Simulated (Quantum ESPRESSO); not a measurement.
## MnRh in Quantum ESPRESSO: the effect of starting spin order

MnRh:

```xyz
2
Lattice="3.0440 0.0000 0.0000 0.0000 3.0440 0.0000 0.0000 0.0000 3.0440" Properties=species:S:1:pos:R:3 pbc="T T T"
Rh    1.5220    1.5220    1.5220
Mn    0.0000    0.0000    0.0000
```

Alike in all runs:

* Program: Quantum ESPRESSO 7.5
* Task: single point
* Functional: PBEsol
* Potentials or basis: GBRV 1.5 PBEsol
* Cutoff: 612 eV
* Density cutoff: 4898 eV
* k mesh: 9 × 9 × 9
* Occupations: fermi-dirac, width 0.05 eV

```tsv
starting spin order	spin	starting moments	energy over the lowest run (meV/atom)	final net moment (μB)	final largest site moment (μB)
no spin	no spin polarisation	-	?	?	?
fm	collinear spin, ferromagnetic start	[0.6, 4.0] μB	0.0	4.08	3.48
afm	collinear spin, antiferromagnetic start	[0.6, -4.0] μB	0.0	-4.08	3.48
ferri	collinear spin, ferrimagnetic start	[0.6, -2.0] μB	0.0	-4.08	3.48
random	collinear spin, random start	[-0.05, -1.83] μB	0.0	-4.08	3.48
```

Task: What does the run with starting spin order no spin give?

Result: Energy over the lowest run 636.8 meV/atom; final net moment 0.00 μB; final largest site moment 0.00 μB.

Timing: 5 timed runs behind this (PBEsol single point; inputs of 2 atoms) needed 9.3 to 21 s of wall time each (median 18 s), on 2 MPI ranks of Arm Neoverse V1. Launch command: `OMP_NUM_THREADS=1 mpirun -n 2 pw.x -nk 2 -in pw.in > pw.out`. The hosts were shared, so the times are rough.
